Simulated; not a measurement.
SiF4 on the (111) surface of Pt, space group Fm-3m (No. 225) (top face towards +c; held atoms: 1, 2, 3, 4), one molecule per 26.7 Å². Starting structure (heteroatom down, lowest atom F over a bridge Pt-Pt site; the molecule's atoms stand last):

```
CELL_PARAMETERS angstrom
5.55573 0.00000 0.00000
-2.77787 4.81140 0.00000
0.00000 0.00000 24.62954
ATOMIC_POSITIONS crystal
Pt 0.33333 0.16667 0.32481
Pt 0.33333 0.66667 0.32481
Pt 0.83333 0.16667 0.32481
Pt 0.83333 0.66667 0.32481
Pt 0.66667 0.33333 0.41822
Pt 0.66667 0.83333 0.41822
Pt 0.16667 0.33333 0.41822
Pt 0.16667 0.83333 0.41822
Pt 0.00000 0.50000 0.51160
Pt 0.00000 0.00000 0.51160
Pt 0.50000 0.50000 0.51160
Pt 0.50000 0.00000 0.51160
Si 0.25000 0.50000 0.65655
F 0.19329 0.20978 0.67779
F 0.54022 0.73352 0.67779
F 0.01649 0.55671 0.67779
F 0.25000 0.50000 0.59280
```

Computed with DFT PBE+D3(BJ), scalar-relativistic, plane waves, PAW. Cutoff 420 eV; k points 4×4×1 on the computed 17-atom cell (Γ-centred); Gaussian smearing, width 0.10 eV; no spin polarisation. A dipole correction removes the field between periodic images along c.

E_ads is per molecule, from the clean relaxed slab and the free relaxed molecule; negative means bound; no zero-point or thermal terms, forces under 0.04 eV/Å, and the free molecule is spin-polarised where open-shell. Heights count from the highest slab atom.

(1) What does it relax to?

Each end is the local minimum that its start leads to.

Spin polarisation was left out, and a magnetic state may lie lower.

Results:

(1) E_ads = -0.40 eV; the molecule stays whole. Final structure after 22 steps:

```xyz
17
Lattice="5.5557 0.0000 0.0000 -2.7779 4.8114 0.0000 0.0000 0.0000 24.6295" Properties=species:S:1:pos:R:3 pbc="T T T"
Pt    1.3889    0.8019    8.0000
Pt    0.0000    3.2076    8.0000
Pt    4.1668    0.8019    8.0000
Pt    2.7779    3.2076    8.0000
Pt    2.7776    1.6033   10.3011
Pt    1.3890    4.0105   10.3023
Pt   -0.0006    1.6039   10.3023
Pt   -1.3893    4.0103   10.3026
Pt   -1.3896    2.4067   12.6016
Pt   -0.0011   -0.0001   12.6075
Pt    1.3893    2.4066   12.6003
Pt    2.7766    0.0019   12.6062
Si    0.0071    2.3931   16.3941
F     0.0182    2.3803   17.9718
F     0.7485    3.6916   15.8915
F    -1.4904    2.3966   15.8970
F     0.7503    1.1036   15.8718
```

Wall times, where recorded: PBE+D3(BJ) cell relaxation, 2.1 s; PBE+D3(BJ) single point (3 runs, 5 to 17 atoms), 5.3 to 25 s each; PBE+D3(BJ) relaxation (3 runs, 12 to 17 atoms), 22 s to 16 min each. They ran on 4 threads of Intel Xeon 6975P-C (Granite Rapids) or Intel Xeon at 2.7 GHz. Launch command: `dft run input.yaml --threads 4 --pin off --max-ram 10240MiB --backend cpu --events-out ev --progress --plain --runs-dir out`. Each time covers all that its run computed. The hosts were shared, so the times are rough. The program was a development build.
